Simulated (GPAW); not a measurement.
Runs of GPAW 26.7.0 on FeO (Wuestite). Symmetry: Fm-3m, No. 225, cubic system. The conventional cell has a = 4.311 Å, b = 4.311 Å, c = 4.311 Å, α = 90.00°, β = 90.00°, γ = 90.00°. Fe (site symmetry m-3m) has 6 O at 2.16 Å as nearest neighbours. O (site symmetry m-3m) has 6 Fe at 2.16 Å as nearest neighbours. 

| task | level | potentials or basis | cell | cutoff (eV) | maxiter | optimizer | fmax | max steps | target pressure | gap on the mesh (eV) | pressure (GPa) | moment (μB) |
| --- | --- | --- | --- | --- | --- | --- | --- | --- | --- | --- | --- | --- |
| relaxation of cell and atoms | PBEsol | PAW data sets generated in the run's folder for this functional, pw | relaxed to 10 GPa | 800 | 150 | BFGS | 0.02 eV/Å | 60 | 10 GPa | none | 10.0 | (a) |
| relaxation of cell and atoms | PBEsol | PAW data sets generated in the run's folder for this functional, pw | relaxed to 30 GPa | 800 | 150 | BFGS | 0.02 eV/Å | 60 | 30 GPa | none | 29.9 | 3.73 |
| magnons | LDA | the program's PAW data sets (release 1.2.1) made for this functional, pw | Fm-3m, 10.01 Å³/atom | 600 | 150 | - | - | - | - | none | - | 4.00 |
| relaxation of cell and atoms | PBEsol | PAW data sets generated in the run's folder for this functional, pw | relaxed | 800 | 150 | BFGS | 0.02 eV/Å | 60 | - | none | 0.2 | 4.00 |
| magnons | LDA | the program's PAW data sets (release 1.2.1) made for this functional, pw | Fm-3m, 9.81 Å³/atom | 600 | 150 | - | - | - | - | none | - | 3.99 |
| relaxation of cell and atoms | PBEsol | PAW data sets generated in the run's folder for this functional, pw | relaxed to 5 GPa | 800 | 150 | BFGS | 0.02 eV/Å | 60 | 5 GPa | none | 5.0 | 3.99 |
| single point | LDA | the program's PAW data sets (release 1.2.1) made for this functional, pw | Fm-3m, 10.01 Å³/atom | 600 | 120 | - | - | - | - | none | -19.8 | 4.00 |
| magnons | LDA | the program's PAW data sets (release 1.2.1) made for this functional, pw | Fm-3m, 10.61 Å³/atom | 600 | 150 | - | - | - | - | none | - | 4.00 |

Alike in all rows: spin collinear, ferromagnetic start; k mesh 9 × 9 × 9; smearing fermi-dirac 0.05 eV.

Question: Fill in the values left out.

Answer: (a) 3.98.

Caveats: a cell with one magnetic atom can't hold antiferromagnetic order, which such compounds often take; semilocal functionals often make such compounds metallic where correlation or magnetic order opens a gap, which also shifts bond lengths; each step starts from the last one's moments, so a moment once lost doesn't come back (some runs); the real-space grid changes only in steps as the cell moves (some runs); the number of bands moves the energies at small q by some ten meV (some runs); the exchange constants hang on this mesh and on the site radius (some runs); magnon energies are noisy on this mesh (some runs).

A gap of «none» marks a metal or a gap under the smearing width.

Runs at the PBE level aren't shown here.

Time and hardware: 8 timed runs behind this (inputs of 2 atoms) took 23 s to 2.5 min of wall time each (median 74 s), on one thread of various AMD EPYC and Arm Neoverse processors. Of these: LDA single point, 23 s; PBEsol cell relaxation (4 runs), 58 to 74 s each. This isn't a like-for-like benchmark. The hosts were shared with other jobs.
